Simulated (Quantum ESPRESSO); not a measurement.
# MoSe2 (R3m) in Quantum ESPRESSO: further runs

One crystal, MoSe2, is run at these levels: LDA; tasks: single point, equation of state.

Everything below comes from runs of Quantum ESPRESSO 7.5. Logs are shortened: lines on timing, memory, paths and dates and some standing lists are left out, and cuts for length are marked.

## 1. The structure

Symmetry: R3m, No. 160, trigonal system. Conventional cell: a = 3.320 Å, b = 3.320 Å, c = 20.579 Å, α = 90.00°, β = 90.00°, γ = 120.00°. Around Mo (site symmetry 3m) lie 6 Se at 2.53 Å. Se (site symmetry 3m) has 3 Mo at 2.53 Å as nearest neighbours. Around Se (site symmetry 3m) lie 3 Mo at 2.53 Å.

Measurements of this composition are mostly on another form, of space group No. 194.

## 2. Single point, LDA, 20.52 Å³/atom

pw.in

```
&CONTROL
  calculation = 'scf'
  prefix = 'pwscf'
  outdir = './tmp'
  pseudo_dir = './pseudo'
  tstress = .true.
  disk_io = 'nowf'
/
&SYSTEM
  ibrav = 0
  nat = 3
  ntyp = 2
  ecutwfc = 45
  ecutrho = 360
  nbnd = 20
  occupations = 'smearing'
  smearing = 'fd'
  degauss = 0.00367493
/
&ELECTRONS
  conv_thr = 6d-10
  electron_maxstep = 120
  mixing_beta = 0.5
/
ATOMIC_SPECIES
Mo    95.9500 mo_lda_v1.uspp.F.UPF
Se    78.9710 se_lda_v1.uspp.F.UPF
CELL_PARAMETERS angstrom
   1.6261800074    0.9388754650    6.7197514515
  -1.6261800074    0.9388754650    6.7197514515
   0.0000000000   -1.8777509301    6.7197514515
ATOMIC_POSITIONS crystal
Mo     0.6667599600    0.6667599600    0.6667599600
Se     0.2530624500    0.2530624500    0.2530624500
Se     0.4138445900    0.4138445900    0.4138445900
K_POINTS automatic
9 9 9 0 0 0
```

Potentials or basis: GBRV 1.5 LDA.

On the command line:

```bash
> OMP_NUM_THREADS=1 mpirun -n 2 pw.x -nk 2 -in pw.in > pw.out
```

pw.out:

```text
This program is part of the open-source Quantum ESPRESSO suite
     for quantum simulation of materials; please cite
[... 13 lines left out ...]
     --------------------
     sticks:   dense  smooth     PW     G-vecs:    dense   smooth      PW
     Sum        2259    1135    381                47957    16987    3289

     Using Slab Decomposition

     bravais-lattice index     =            0
     lattice parameter (alat)  =      13.1850  a.u.
     unit-cell volume          =     415.4107 (a.u.)^3
     number of atoms/cell      =            3
     number of atomic types    =            2
     number of electrons       =        26.00
     number of Kohn-Sham states=           20
     kinetic-energy cutoff     =      45.0000  Ry
     charge density cutoff     =     360.0000  Ry
     scf convergence threshold =      6.0E-10
     mixing beta               =       0.5000
     number of iterations used =            8  plain     mixing
     Exchange-correlation= SLA  PZ   NOGX NOGC
                           (   1   1   0   0   0   0   0)

     celldm(1)=  13.184955  celldm(2)=   0.000000  celldm(3)=   0.000000
     celldm(4)=   0.000000  celldm(5)=   0.000000  celldm(6)=   0.000000

     crystal axes: (cart. coord. in units of alat)
               a(1) = (   0.233071   0.134564   0.963105 )
               a(2) = (  -0.233071   0.134564   0.963105 )
               a(3) = (   0.000000  -0.269128   0.963105 )

     reciprocal axes: (cart. coord. in units 2 pi/alat)
               b(1) = (  2.145266  1.238570  0.346103 )
               b(2) = ( -2.145266  1.238570  0.346103 )
               b(3) = (  0.000000 -2.477140  0.346103 )

     PseudoPot. # 1 for Mo read from file:
     mo_lda_v1.uspp.F.UPF
     Pseudo is Ultrasoft + core correction, Zval = 14.0
     Generated by new atomic code, or converted to UPF format
     Using radial grid of  889 points,  6 beta functions with:
                l(1) =   0
                l(2) =   0
                l(3) =   1
                l(4) =   1
                l(5) =   2
                l(6) =   2
     Q(r) pseudized with  6 coefficients,  rinner =    1.000   1.000   1.000
                                                       1.000   1.000

     PseudoPot. # 2 for Se read from file:
     se_lda_v1.uspp.F.UPF
     Pseudo is Ultrasoft + core correction, Zval =  6.0
     Generated by new atomic code, or converted to UPF format
     Using radial grid of  877 points,  6 beta functions with:
                l(1) =   0
                l(2) =   0
                l(3) =   1
                l(4) =   1
                l(5) =   2
                l(6) =   2
     Q(r) pseudized with  8 coefficients,  rinner =    1.300   1.300   1.300
                                                       1.300   1.300

     atomic species   valence    mass     pseudopotential
     Mo               14.00    95.95000     Mo( 1.00)
     Se                6.00    78.97100     Se( 1.00)

      6 Sym. Ops. (no inversion) found

   Cartesian axes

     site n.     atom                  positions (alat units)
         1        Mo     tau(   1) = (  -0.0000000  -0.0000000   1.9264786  )
         2        Se     tau(   2) = (   0.0000000  -0.0000000   0.7311768  )
         3        Se     tau(   3) = (  -0.0000000  -0.0000000   1.1957268  )

     number of k points=    85  Fermi-Dirac smearing, width (Ry)=  0.0037
                       cart. coord. in units 2pi/alat
        k(    1) = (   0.0000000   0.0000000   0.0000000), wk =   0.0027435
        k(    2) = (   0.0000000  -0.2752378   0.0384559), wk =   0.0164609
        k(    3) = (   0.0000000  -0.5504755   0.0769118), wk =   0.0164609
        k(    4) = (   0.0000000  -0.8257133   0.1153677), wk =   0.0164609
        k(    5) = (   0.0000000  -1.1009511   0.1538235), wk =   0.0164609
        k(    6) = (  -0.2383629  -0.1376189   0.0769118), wk =   0.0164609
[... 77 lines left out ...]
        k(   84) = (  -0.0000000  -0.0000000   0.4614706), wk =   0.0054870
        k(   85) = (   0.0000000   2.2019021   0.1538235), wk =   0.0164609

     Dense  grid:    47957 G-vectors     FFT dimensions: (  80,  80,  80)

     Smooth grid:    16987 G-vectors     FFT dimensions: (  60,  60,  60)

     Initial potential from superposition of free atoms

     starting charge      25.9990, renormalised to      26.0000

     negative rho (up, down):  3.486E-06 0.000E+00
     Starting wfcs are   21 randomized atomic wfcs

     Self-consistent Calculation

     iteration #  1     ecut=    45.00 Ry     beta= 0.50
     Davidson diagonalization with overlap
     ethr =  1.00E-02,  avg # of iterations =  4.9

     Threshold (ethr) on eigenvalues was too large:
     Diagonalizing with lowered threshold

     Davidson diagonalization with overlap
     ethr =  8.36E-04,  avg # of iterations =  1.0

     total energy              =    -225.92983637 Ry
     estimated scf accuracy    <       0.22271746 Ry

     iteration #  2     ecut=    45.00 Ry     beta= 0.50
     Davidson diagonalization with overlap
     ethr =  8.57E-04,  avg # of iterations =  2.9

     negative rho (up, down):  3.740E-06 0.000E+00

     total energy              =    -225.91588677 Ry
     estimated scf accuracy    <       0.88723969 Ry

     iteration #  3     ecut=    45.00 Ry     beta= 0.50
     Davidson diagonalization with overlap
     ethr =  8.57E-04,  avg # of iterations =  2.0
[... 51 lines left out ...]
     iteration #  9     ecut=    45.00 Ry     beta= 0.50
     Davidson diagonalization with overlap
     ethr =  3.60E-10,  avg # of iterations =  4.6

     negative rho (up, down):  3.319E-07 0.000E+00

     total energy              =    -226.03218804 Ry
     estimated scf accuracy    <       0.00000001 Ry

     iteration # 10     ecut=    45.00 Ry     beta= 0.50
     Davidson diagonalization with overlap
     ethr =  5.15E-11,  avg # of iterations =  3.5

     negative rho (up, down):  3.177E-07 0.000E+00

     End of self-consistent calculation

          k = 0.0000 0.0000 0.0000 (  2169 PWs)   bands (ev):

   -50.9766 -25.2381 -25.0107 -25.0107  -5.0139  -3.6484   3.5338   7.2714
     7.2714   8.3587   8.3587   8.8441   8.9469  12.6559  12.6559  13.0758
    13.0758  15.2635  17.5317  18.2550

          k = 0.0000-0.2752 0.0385 (  2129 PWs)   bands (ev):

   -50.9731 -25.2299 -25.0481 -25.0191  -4.8308  -3.5658   3.7548   6.8458
     7.4580   7.5817   8.0743   8.9388   9.2654  12.2315  12.3311  12.8014
    12.9281  16.1508  17.8293  19.1760

          k = 0.0000-0.5505 0.0769 (  2126 PWs)   bands (ev):

   -50.9643 -25.2094 -25.1422 -25.0404  -4.3269  -3.3394   4.2642   5.9608
     6.5208   7.4903   7.9558   8.7527   8.9182  11.3639  12.2638  12.5624
    13.4062  16.8431  18.5343  18.9091

          k = 0.0000-0.8257 0.1154 (  2119 PWs)   bands (ev):
[... 473 lines left out ...]
          k = 1.6685 0.9633-0.1923 (  2123 PWs)   bands (ev):

   -50.9643 -25.2094 -25.1421 -25.0404  -4.2002  -3.5181   4.8930   5.9699
     6.0069   7.5153   7.9336   8.1325   9.0466  12.0503  12.1170  12.1576
    13.5359  17.6975  18.3682  18.8616

          k =-0.0000-0.0000 0.4615 (  2140 PWs)   bands (ev):

   -50.9766 -25.2381 -25.0106 -25.0106  -4.8764  -3.8725   4.2479   6.9119
     7.2640   7.2640   8.3719   8.3719   9.9436  12.7184  12.7184  12.9945
    12.9945  15.7629  18.3344  18.7039

          k = 0.0000 2.2019 0.1538 (  2141 PWs)   bands (ev):

   -50.9731 -25.2300 -25.0482 -25.0191  -4.6921  -3.7830   4.4835   6.5905
     6.8353   7.4481   8.0905   8.4229   9.7278  12.2523  12.5321  12.7130
    13.0031  16.6537  18.6567  19.4396

     the Fermi energy is    10.4592 ev

!    total energy              =    -226.03218804 Ry
     estimated scf accuracy    <          1.4E-10 Ry
     smearing contrib. (-TS)   =      -0.00000002 Ry
     internal energy E=F+TS    =    -226.03218802 Ry

     The total energy is F=E-TS. E is the sum of the following terms:
     one-electron contribution =    -104.04081592 Ry
     hartree contribution      =      62.86440440 Ry
     xc contribution           =     -78.01723853 Ry
     ewald contribution        =    -106.83853797 Ry

     convergence has been achieved in  10 iterations

     Computing stress (Cartesian axis) and pressure

     negative rho (up, down):  3.177E-07 0.000E+00
          total   stress  (Ry/bohr**3)                   (kbar)     P=       23.75
   0.00009680   0.00000000  -0.00000000           14.24        0.00       -0.00
   0.00000000   0.00009680   0.00000000            0.00       14.24        0.00
   0.00000000   0.00000000   0.00029068            0.00        0.00       42.76

=------------------------------------------------------------------------------=
   JOB DONE.
=------------------------------------------------------------------------------=
```

Run time: 63 s. Hardware: 2 MPI ranks of Intel Xeon 6975P-C (Granite Rapids), shared host; peak memory 0.4 GiB.

Results:

- Free energy: -3075.3246 eV
- Pressure: 2.4 GPa
- Band gap on the k mesh: 1.16 eV, indirect (least direct gap 1.56 eV)

Caveat: an odd mesh through Γ misses points on the zone boundary, where band edges often lie.

## 3. Single point, LDA, 20.96 Å³/atom

pw.in: that of step 2 with these lines changed.

```diff
@@ -28,5 +28,5 @@
 CELL_PARAMETERS angstrom
-   1.6261800074    0.9388754650    6.7197514515
-  -1.6261800074    0.9388754650    6.7197514515
-   0.0000000000   -1.8777509301    6.7197514515
+   1.6376323566    0.9454874819    6.7670752040
+  -1.6376323566    0.9454874819    6.7670752040
+   0.0000000000   -1.8909749639    6.7670752040
 ATOMIC_POSITIONS crystal
```

Potentials or basis: GBRV 1.5 LDA.

On the command line:

```bash
> OMP_NUM_THREADS=1 mpirun -n 2 pw.x -nk 2 -in pw.in > pw.out
```

It took 62 s on 2 MPI ranks of Intel Xeon 6975P-C (Granite Rapids), shared host; peak memory 0.4 GiB.

It converged, with:

| Item | Value |
| --- | --- |
| Free energy | -3075.3334 eV |
| Pressure | -0.5 GPa |
| Band gap on the k mesh | 1.16 eV, indirect (least direct gap 1.52 eV) |

Caveat: an odd mesh through Γ misses points on the zone boundary, where band edges often lie.

## 4. Single point, LDA, 21.39 Å³/atom

pw.in: that of step 3 with these lines changed.

```diff
@@ -28,5 +28,5 @@
 CELL_PARAMETERS angstrom
-   1.6376323566    0.9454874819    6.7670752040
-  -1.6376323566    0.9454874819    6.7670752040
-   0.0000000000   -1.8909749639    6.7670752040
+   1.6489267298    0.9520082913    6.8137461630
+  -1.6489267298    0.9520082913    6.8137461630
+   0.0000000000   -1.9040165826    6.8137461630
 ATOMIC_POSITIONS crystal
```

On the command line:

```bash
> OMP_NUM_THREADS=1 mpirun -n 2 pw.x -nk 2 -in pw.in > pw.out
```

Wall time 72 s (2 MPI ranks of Intel Xeon 6975P-C (Granite Rapids), shared host); peak memory 0.4 GiB.

Results (log left out):

```yaml
Free_energy: -3075.3200 eV
Pressure: -3.0 GPa
Band_gap_on_the_k_mesh: 1.15 eV, indirect (least direct gap 1.47 eV)
```

Caveat: an odd mesh through Γ misses points on the zone boundary, where band edges often lie.

## 5. Single point, LDA, 21.83 Å³/atom

pw.in: that of step 4 with these lines changed.

```diff
@@ -28,5 +28,5 @@
 CELL_PARAMETERS angstrom
-   1.6489267298    0.9520082913    6.8137461630
-  -1.6489267298    0.9520082913    6.8137461630
-   0.0000000000   -1.9040165826    6.8137461630
+   1.6600684646    0.9584409749    6.8597863850
+  -1.6600684646    0.9584409749    6.8597863850
+   0.0000000000   -1.9168819498    6.8597863850
 ATOMIC_POSITIONS crystal
```

On the command line:

```bash
> OMP_NUM_THREADS=1 mpirun -n 2 pw.x -nk 2 -in pw.in > pw.out
```

It took 78 s on 2 MPI ranks of Intel Xeon 6975P-C (Granite Rapids), shared host; peak memory 0.4 GiB.

Results (log left out):

- Free energy: -3075.2870 eV
- Pressure: -5.3 GPa
- Band gap on the k mesh: 1.15 eV, indirect (least direct gap 1.43 eV)

Caveat: an odd mesh through Γ misses points on the zone boundary, where band edges often lie.

## 6. Single point, LDA, 22.27 Å³/atom

pw.in: that of step 5 with these lines changed.

```diff
@@ -28,5 +28,5 @@
 CELL_PARAMETERS angstrom
-   1.6600684646    0.9584409749    6.8597863850
-  -1.6600684646    0.9584409749    6.8597863850
-   0.0000000000   -1.9168819498    6.8597863850
+   1.6710626159    0.9647884511    6.9052167579
+  -1.6710626159    0.9647884511    6.9052167579
+   0.0000000000   -1.9295769022    6.9052167579
 ATOMIC_POSITIONS crystal
```

Potentials or basis: GBRV 1.5 LDA.

On the command line:

```bash
> OMP_NUM_THREADS=1 mpirun -n 2 pw.x -nk 2 -in pw.in > pw.out
```

It took 77 s on 2 MPI ranks of Intel Xeon 6975P-C (Granite Rapids), shared host; peak memory 0.42 GiB.

The run converged. Its results:

```
Free energy            : -3075.2364 eV
Pressure               : -7.3 GPa
Band gap on the k mesh : 1.13 eV, indirect (least direct gap 1.39 eV)
```

Caveat: an odd mesh through Γ misses points on the zone boundary, where band edges often lie.

## 7. Single point, LDA, 22.70 Å³/atom

pw.in: that of step 6 with these lines changed.

```diff
@@ -28,5 +28,5 @@
 CELL_PARAMETERS angstrom
-   1.6710626159    0.9647884511    6.9052167579
-  -1.6710626159    0.9647884511    6.9052167579
-   0.0000000000   -1.9295769022    6.9052167579
+   1.6819139759    0.9710534867    6.9500570842
+  -1.6819139759    0.9710534867    6.9500570842
+   0.0000000000   -1.9421069735    6.9500570842
 ATOMIC_POSITIONS crystal
```

On the command line:

```bash
> OMP_NUM_THREADS=1 mpirun -n 2 pw.x -nk 2 -in pw.in > pw.out
```

Run time: 76 s. Hardware: 2 MPI ranks of Intel Xeon 6975P-C (Granite Rapids), shared host; peak memory 0.44 GiB.

The run converged. Its results:

```yaml
Free_energy: -3075.1702 eV
Pressure: -9.1 GPa
Band_gap_on_the_k_mesh: 1.12 eV, indirect (least direct gap 1.35 eV)
```

Caveat: an odd mesh through Γ misses points on the zone boundary, where band edges often lie.

## 8. Single point, LDA, 23.14 Å³/atom

pw.in: that of step 7 with these lines changed.

```diff
@@ -28,5 +28,5 @@
 CELL_PARAMETERS angstrom
-   1.6819139759    0.9710534867    6.9500570842
-  -1.6819139759    0.9710534867    6.9500570842
-   0.0000000000   -1.9421069735    6.9500570842
+   1.6926270926    0.9772387075    6.9943261572
+  -1.6926270926    0.9772387075    6.9943261572
+   0.0000000000   -1.9544774151    6.9943261572
 ATOMIC_POSITIONS crystal
```

On the command line:

```bash
> OMP_NUM_THREADS=1 mpirun -n 2 pw.x -nk 2 -in pw.in > pw.out
```

Run time: 81 s. Hardware: 2 MPI ranks of Intel Xeon 6975P-C (Granite Rapids), shared host; peak memory 0.44 GiB.

It converged, with:

```yaml
Free_energy: -3075.0900 eV
Pressure: -10.7 GPa
Band_gap_on_the_k_mesh: 1.10 eV, indirect (least direct gap 1.31 eV)
```

Caveat: an odd mesh through Γ misses points on the zone boundary, where band edges often lie.

## 9. Equation of state, LDA

Potentials or basis: GBRV 1.5 LDA.

No new run: the results of the series are fitted here.

What came out:

| Property | Result |
| --- | --- |
| Equilibrium volume | 20.90 Å³/atom |
| Bulk modulus at fixed shape and positions | 131 GPa |
| Pressure derivative of the bulk modulus | 4.5 |

Energy against volume, from the lowest point:
```csv
volume (Å³/atom),energy (meV/atom)
20.519,2.92
20.956,0.00
21.392,4.45
21.829,15.46
22.265,32.32
22.702,54.40
23.139,81.12
```

Caveat: the cell was scaled at fixed shape and fractional positions, which overstates the stiffness of a crystal with free parameters, most of all of layers and chains.
